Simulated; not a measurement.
Moment against volume in NiI2 (R-3m)

```xyz
3
Lattice="1.9460 1.1235 6.5447 -1.9460 1.1235 6.5447 0.0000 -2.2470 6.5447" Properties=species:S:1:pos:R:3 pbc="T T T"
Ni    0.0000    0.0000    0.0000
I     0.0000    0.0000    4.9085
I     0.0000    0.0000   14.7255
```

The reference geometry is a structure as deposited in COD (the entry's cell lengths or inner coordinates differ somewhat from later room-temperature determinations); nothing is relaxed.

Common settings: PBE, 10×10×10 k mesh, Fermi–Dirac smearing of 0.1 eV. PAW means the program on its default frozen-core files; LAPW is all-electron LAPW. Site moments are integrated in spheres about the atoms, whose radii differ between the methods. Start moments of the first PAW run (μB): Ni1 1.5.

The cell shown is scaled evenly to other volumes, and every spin-polarised run starts from the same moments.

Question: Over V/V₀ from 0.66 to 1.25, do the moments collapse, and if so where?

Answer: The moments are gone at V/V₀ = 0.74 (19 GPa) and below, and present from 0.8 (12 GPa) upwards, where the largest is 0.67 μB at first. Between V/V₀ = 0.86 and 0.8 the largest moment drops from 1.00 to 0.67 μB.
| V/V₀ | Å³/atom | M PAW (μB/cell) | M LAPW (μB/cell) | largest site moment, PAW (μB) | P PAW (GPa) | P LAPW (GPa) | F − F(unpolarised), PAW (meV/atom) |
| --- | --- | --- | --- | --- | --- | --- | --- |
| 0.66 | 18.89 | 0.00 | 0.00 | 0.00 | 38.1 | 38.1 | 0 |
| 0.74 | 21.18 | 0.00 | 0.00 | 0.00 | 19.4 | 19.4 | 0 |
| 0.8 | 22.89 | 1.01 | 1.08 | 0.67 | 12.0 | 12.1 | -4 |
| 0.86 | 24.61 | 1.52 | – | 1.00 | 7.1 | – | -22 |
| 0.92 | 26.33 | 1.75 | – | 1.15 | 3.3 | – | -46 |
| 0.96 | 27.47 | 1.83 | – | 1.20 | 1.3 | – | -61 |
| 1 | 28.62 | 1.88 | 1.89 | 1.24 | -0.3 | -0.3 | -76 |
| 1.04 | 29.76 | 1.91 | – | 1.27 | -1.7 | – | -89 |
| 1.1 | 31.48 | 1.94 | – | 1.31 | -3.2 | – | -105 |
| 1.25 | 35.77 | 1.96 | – | 1.35 | -5.3 | – | -134 |

Question: How fast does the largest site moment change with volume about V₀?

Answer: d ln m/d ln V ≈ ln(1.274/1.204)/ln(1.04/0.96) = 0.71. Wider spacing narrows the bands and raises the moment.

Question: Fit a third-order Birch–Murnaghan equation to the PAW pressures of the magnetic runs between 0.85 and 1.11 V₀. What are the zero-pressure volume and bulk modulus, and what do the unpolarised runs give?

Answer: V = 28.37 Å³/atom (0.991 V₀), B = 38 GPa, B′ = 3.9, with a worst miss of 0.03 GPa. The unpolarised pressures, 5.0, 1.1, -0.8, -2.3, -3.4, -4.6 GPa at V/V₀ = 0.86, 0.92, 0.96, 1, 1.04, 1.1, give 26.96 Å³/atom and 44 GPa, so the moments change the volume by +5.3 %. Cell shape and inner coordinates are held, so these aren't the relaxed crystal's values unless symmetry fixes them.

 The runs typed with the search for lower states off end where their start leads. Spin–orbit coupling is left out although heavy atoms are present. None of this fixes the real material's magnetic order: only patterns that fit the cell were computed, at zero temperature, with a functional that can overstate moments.

Time and hardware: 24 timed runs behind this (inputs of 3 atoms) took 5.1 s to 3.4 min of wall time each (median 34 s), on 2 threads of Arm Neoverse V1. Launch command: `dft run input.yaml --threads 2 --pin off --max-ram 6144MiB --backend cpu --events-out ev --progress --plain --runs-dir out`. The hosts were shared with other jobs. The program was a development build.
